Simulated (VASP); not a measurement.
# NiO (Fm-3m) in VASP: settings compared

The runs below take NiO through elastic constants, band structure, with PBEsol+rVV10, r2SCAN.

Program: VASP 6.6.1. These are calculated values, not measurements. Logs are shortened: lines on timing, memory, paths and dates and some standing lists are left out, and cuts for length are marked.

## 1. The structure

It takes space group Fm-3m (No. 225, cubic). The conventional cell has a = 4.172 Å, b = 4.172 Å, c = 4.172 Å, α = 90.00°, β = 90.00°, γ = 90.00°. Ni (site symmetry m-3m) has 6 O at 2.09 Å as nearest neighbours. O (site symmetry m-3m) has 6 Ni at 2.09 Å as nearest neighbours.

## 2. Elastic constants, PBEsol+rVV10

File POSCAR:

```
NiO
1.0
    0.0000000000      2.0859016414      2.0859016414
    2.0859016414      0.0000000000      2.0859016414
    2.0859016414      2.0859016414      0.0000000000
Ni O
1 1
Direct
    0.0000000000      0.0000000000      0.0000000000
    0.5000000000      0.5000000000      0.5000000000
```

File INCAR.step1:

```
ALGO = Normal
BPARAM = 20.0
CPARAM = 0.0093
EDIFF = 1E-8
EDIFFG = -0.002
ENCUT = 600
GGA = PS
IBRION = 2
ISIF = 3
ISMEAR = -1
IVDW_NL = 2
LASPH = True
LCHARG = False
LREAL = False
LUSE_VDW = True
LWAVE = False
NELM = 150
NSW = 40
PREC = Accurate
SIGMA = 0.1
```

File INCAR.step2:

```
ALGO = Normal
BPARAM = 20.0
CPARAM = 0.0093
EDIFF = 1E-8
ENCUT = 600
GGA = PS
IBRION = 6
ISIF = 3
ISMEAR = -1
IVDW_NL = 2
LASPH = True
LCHARG = False
LREAL = False
LUSE_VDW = True
LWAVE = False
NELM = 150
NFREE = 2
NSW = 1
POTIM = 0.015
PREC = Accurate
SIGMA = 0.1
```

File KPOINTS:

```
k-points
0
Gamma
  8 8 8
```

Potentials or basis: VASP PAW PBE potentials, release 64 (Ni, O).

Command:

```
cat potpaw_PBE.64/Ni/POTCAR potpaw_PBE.64/O/POTCAR > POTCAR
cp INCAR.step1 INCAR
mpirun -np 1 vasp_std > vasp.out
cp CONTCAR POSCAR
cp INCAR.step2 INCAR
mpirun -np 1 vasp_std > vasp.out
```

OUTCAR:

```text
BPARAM = 20.0
   EDIFF = 1E-8
   ENCUT = 600
   GGA = PS
   IBRION = 6
   ISIF = 3
   ISMEAR = -1
   IVDW_NL = 2
   LASPH = True
   LREAL = False
   NELM = 150
   NFREE = 2
   NSW = 1
   POTIM = 0.015
   PREC = Accurate

 ion  position               nearest neighbor table
   1  0.000  0.000  0.000-   2 2.05   2 2.05   2 2.05   2 2.05   2 2.05   2 2.05
   2  0.500  0.500  0.500-   1 2.05   1 2.05   1 2.05   1 2.05   1 2.05   1 2.05

  LATTYP: Found a face centered cubic cell.
 ALAT       =     4.0907157415

  Lattice vectors:

 A1 = (   0.0000000000,   2.0453578708,   2.0453578708)
 A2 = (   2.0453578708,   0.0000000000,   2.0453578708)
 A3 = (   2.0453578708,   2.0453578708,   0.0000000000)

Analysis of symmetry for initial positions (statically):
=====================================================================
 Subroutine PRICEL returns:
 Original cell was already a primitive cell.

 Routine SETGRP: Setting up the symmetry group for a
 face centered cubic supercell.

 Subroutine GETGRP returns: Found 48 space group operations
 (whereof 48 operations were pure point group operations)
 out of a pool of 48 trial point group operations.

The static configuration has the point symmetry O_h .

Analysis of symmetry for dynamics (positions and initial velocities):
=====================================================================
 Subroutine PRICEL returns:
 Original cell was already a primitive cell.

 Routine SETGRP: Setting up the symmetry group for a
 face centered cubic supercell.

 Subroutine GETGRP returns: Found 48 space group operations
 (whereof 48 operations were pure point group operations)
 out of a pool of 48 trial point group operations.

The dynamic configuration has the point symmetry O_h .

 Subroutine INISYM returns: Found 48 space group operations
 (whereof 48 operations are pure point group operations),
 and found     1 'primitive' translations

----------------------------------------------------------------------------------------

                                     Primitive cell

  volume of cell :      17.1135

  direct lattice vectors                    reciprocal lattice vectors
     0.000000000  2.045357871  2.045357871    -0.244455998  0.244455998  0.244455998
     2.045357871  0.000000000  2.045357871     0.244455998 -0.244455998  0.244455998
     2.045357871  2.045357871  0.000000000     0.244455998  0.244455998 -0.244455998

  length of vectors
     2.892572841  2.892572841  2.892572841     0.423410209  0.423410209  0.423410209

  position of ions in fractional coordinates (direct lattice)
     0.000000000  0.000000000  0.000000000
     0.500000000  0.500000000  0.500000000

  ion indices of the primitive-cell ions
   primitive index   ion index
                 1           1
                 2           2

----------------------------------------------------------------------------------------

 KPOINTS: k-points

Automatic generation of k-mesh.
 Grid dimensions read from file:
 generate k-points for:    8    8    8

 Generating k-lattice:

[... 118 lines left out ...]
------------------------ aborting loop because EDIFF is reached ----------------------------------------

  FORCE on cell =-STRESS in cart. coord.  units (eV):
  Direction    XX          YY          ZZ          XY          YZ          ZX
  --------------------------------------------------------------------------------------
  -------------------------------------------------------------------------------------
  Total        0.0067272      0.0067272      0.0067272      0.0000000     -0.0000000      0.0000000
  in kB        0.6298062      0.6298062      0.6298062      0.0000000     -0.0000000      0.0000000
  external PRESSURE =       0.6298062 kB  Pullay stress =       0.0000000 kB
[... 89 lines left out ...]
  FREE ENERGIE OF THE ION-ELECTRON SYSTEM (eV)
  ---------------------------------------------------
  free  energy   TOTEN  =       -12.2294604325 eV

  energy  without entropy=      -12.1583203788  energy(sigma->0) =      -12.19389041

[... ionic steps 4 to 14 ...]

--------------------------------------- Ionic step       15  -------------------------------------------

 number of electron      15.9999995 magnetization

------------------------ aborting loop because EDIFF is reached ----------------------------------------
[... 67 lines left out ...]
--------------------------------------- Ionic step       17  -------------------------------------------

 number of electron      15.9999994 magnetization

 Free energy of the ion-electron system (eV)
  ---------------------------------------------------
  ext. energy  EPLUGINS =         0.00000000
  ---------------------------------------------------
  free energy    TOTEN  =       -12.23328008 eV

  energy without entropy =      -12.16141386  energy(sigma->0) =      -12.19734697

 E-fermi :   8.6793     XC(G=0): -13.3341

 val. band max:        8.6755798507   @ k =   0.3750   0.2500   0.0000
 cond. band min:       8.6858967617   @ k =   0.0000  -0.3750   0.3750
 fundamental gap:      0.0103169110
 Fermi energy:         8.6793482536

 k-point     1 :       0.0000    0.0000    0.0000
  band No.  band energies     occupation
      1     -12.3496      2.00000
      2       5.2773      2.00000
      3       5.2818      2.00000
      4       5.2818      2.00000
      5       6.6075      2.00000
      6       6.6112      2.00000
      7       6.6112      2.00000
      8       6.9070      2.00000
      9       6.9148      2.00000
     10      10.5485      0.00000
     11      26.4274      0.00000
     12      28.0681      0.00000
[... 571 lines left out ...]
 k-point    40 :       0.0000   -0.3750    0.2500
  band No.  band energies     occupation
      1     -10.6745      2.00000
      2       0.8009      2.00000
      3       2.1721      2.00000
      4       2.8958      2.00000
      5       7.2964      2.00000
      6       7.5389      1.99998
      7       7.8473      1.99951
      8       8.4728      1.77509
      9       9.5715      0.00027
     10      17.1015      0.00000
     11      18.5227      0.00000
     12      20.0523      0.00000

 [... further k-points ...]

------------------------ aborting loop because EDIFF is reached ----------------------------------------

  FORCE on cell =-STRESS in cart. coord.  units (eV):
  Direction    XX          YY          ZZ          XY          YZ          ZX
  --------------------------------------------------------------------------------------
  -------------------------------------------------------------------------------------
  Total        0.0167542      0.0073957      0.0073957      0.0000000     -0.0000000     -0.0000000
  in kB        1.5685422      0.6923953      0.6923953      0.0000000     -0.0000000     -0.0000000
  external PRESSURE =       0.9844442 kB  Pullay stress =       0.0000000 kB
[... 17 lines left out ...]
  FREE ENERGIE OF THE ION-ELECTRON SYSTEM (eV)
  ---------------------------------------------------
  free  energy   TOTEN  =       -12.2332800845 eV

  energy  without entropy=      -12.1614138560  energy(sigma->0) =      -12.19734697

 INTERNAL STRAIN TENSORS FROM STRAINED CELLS
 ============================================

 INTERNAL STRAIN TENSOR FOR ION    1 for displacements in x,y,z  (eV/Angst):
          X           Y           Z          XY          YZ          ZX
  --------------------------------------------------------------------------------
  x    -0.00000    -0.00000     0.00000     0.00000     0.00000    -0.00000
  y    -0.00000     0.00000    -0.00000     0.00000    -0.00000    -0.00000
  z     0.00000    -0.00000     0.00000    -0.00000    -0.00000     0.00000

 INTERNAL STRAIN TENSORS FROM DISPLACED ATOMS
 ============================================

 INTERNAL STRAIN TENSOR FOR ION    1 for displacements in x,y,z  (eV/Angst):
          X           Y           Z          XY          YZ          ZX
  --------------------------------------------------------------------------------
  x     0.00000     0.00000     0.00000     0.00000     0.00000     0.00000
  y     0.00000     0.00000     0.00000     0.00000     0.00000     0.00000
  z     0.00000     0.00000     0.00000     0.00000     0.00000     0.00000

 INTERNAL STRAIN TENSOR FOR ION    2 for displacements in x,y,z  (eV/Angst):
          X           Y           Z          XY          YZ          ZX
  --------------------------------------------------------------------------------
  x     0.00000     0.00000     0.00000     0.00000     0.00000     0.00000
  y     0.00000     0.00000     0.00000     0.00000     0.00000     0.00000
  z     0.00000     0.00000     0.00000     0.00000     0.00000     0.00000

 Eigenvectors and eigenvalues of the dynamical matrix
 ----------------------------------------------------

   1 f  =   10.460505 THz    65.725292 2PiTHz  348.924893 cm-1    43.261154 meV
             X         Y         Z           dx          dy          dz
      0.000000  0.000000  0.000000     0.462762    0.000000   -0.000000
      2.045358  2.045358  2.045358    -0.886483   -0.000000    0.000000
[... 21 lines left out ...]
   6 f/i=    0.000898 THz     0.005640 2PiTHz    0.029943 cm-1     0.003712 meV
             X         Y         Z           dx          dy          dz
      0.000000  0.000000  0.000000     0.014734   -0.829518    0.312306
      2.045358  2.045358  2.045358     0.007691   -0.433025    0.163030

--------------------------------------------------------------------------------------------------------

 ELASTIC MODULI CONTR FROM IONIC RELAXATION (kBar)
 Direction    XX          YY          ZZ          XY          YZ          ZX
 --------------------------------------------------------------------------------
 XX           0.0000      0.0000      0.0000      0.0000      0.0000      0.0000
 YY           0.0000      0.0000      0.0000      0.0000      0.0000      0.0000
 ZZ           0.0000      0.0000      0.0000      0.0000      0.0000      0.0000
 XY           0.0000      0.0000      0.0000      0.0000      0.0000      0.0000
 YZ           0.0000      0.0000      0.0000      0.0000      0.0000      0.0000
 ZX           0.0000      0.0000      0.0000      0.0000      0.0000      0.0000
 --------------------------------------------------------------------------------

 TOTAL ELASTIC MODULI (kBar)
 Direction    XX          YY          ZZ          XY          YZ          ZX
 --------------------------------------------------------------------------------
 XX        3406.7420   1877.2724   1877.2724     -0.0000      0.0000      0.0000
 YY        1877.2724   3406.7420   1877.2724      0.0000      0.0000      0.0000
 ZZ        1877.2724   1877.2724   3406.7420      0.0000     -0.0000     -0.0000
 XY          -0.0000      0.0000      0.0000    351.3358      0.0000      0.0000
 YZ           0.0000      0.0000     -0.0000      0.0000    351.3358      0.0000
 ZX           0.0000      0.0000     -0.0000      0.0000      0.0000    351.3358
 --------------------------------------------------------------------------------
```

Run time: 6.1 min. Hardware: 1 thread of AMD EPYC 9R45 (Zen 5), shared host; peak memory 0.25 GiB.

Results:

| Item | Value |
| --- | --- |
| Relaxed volume | 8.56 Å³/atom |
| Relaxed cell | a = 2.893 Å, b = 2.893 Å, c = 2.893 Å, α = 60.00°, β = 60.00°, γ = 60.00° |
| Space group after relaxing (to 0.05 Å) | Fm-3m (No. 225) |
| Elastic constants C11, C12, C44 | 341, 188, 35 GPa |
| Voigt bulk modulus | 239 GPa |
| Highest phonon frequency at Γ, LO-TO splitting left out | 349 cm⁻¹ |

The path:
```csv
step,energy change (eV),largest force (eV/Å),pressure (GPa),volume (Å³)
1,0.0000,0.0000,-12.25,18.15
2,-0.0171,0.0000,11.45,16.39
3,-0.0420,0.0000,-0.06,17.12
4,-0.0420,0.0000,0.22,17.10
5,-0.0420,0.0000,-0.16,17.13
6,-0.0420,0.0000,0.01,17.11
```

Final structure:
```
Ni O
1.0
     0.00000    2.04536    2.04536
     2.04536    0.00000    2.04536
     2.04536    2.04536    0.00000
Ni O
1 1
Direct
  0.00000 0.00000 0.00000
  0.50000 0.50000 0.50000
```

Phonon frequencies in cm⁻¹ (negative: imaginary):
```tsv
q point	frequencies
(0.000, 0.000, 0.000)	0 0 0 349 349 349
```

Elastic tensor in Voigt notation (GPa, in the Cartesian axes of the cell as first typed):
```
341 188 188   0   0   0
188 341 188   0   0   0
188 188 341   0   0   0
  0   0   0  35   0   0
  0   0   0   0  35   0
  0   0   0   0   0  35
```

Clamped-ion elastic tensor (GPa):
```
341 188 188   0   0   0
188 341 188   0   0   0
188 188 341   0   0   0
  0   0   0  35   0   0
  0   0   0   0  35   0
  0   0   0   0   0  35
```

Caveat: the PAW data sets were made with another functional, which shifts forces and pressure a little; the run has no spin polarisation. Spin polarisation is off, so any magnetic state and its effect on volume and gap are missing.

[end of part 1 of 2]
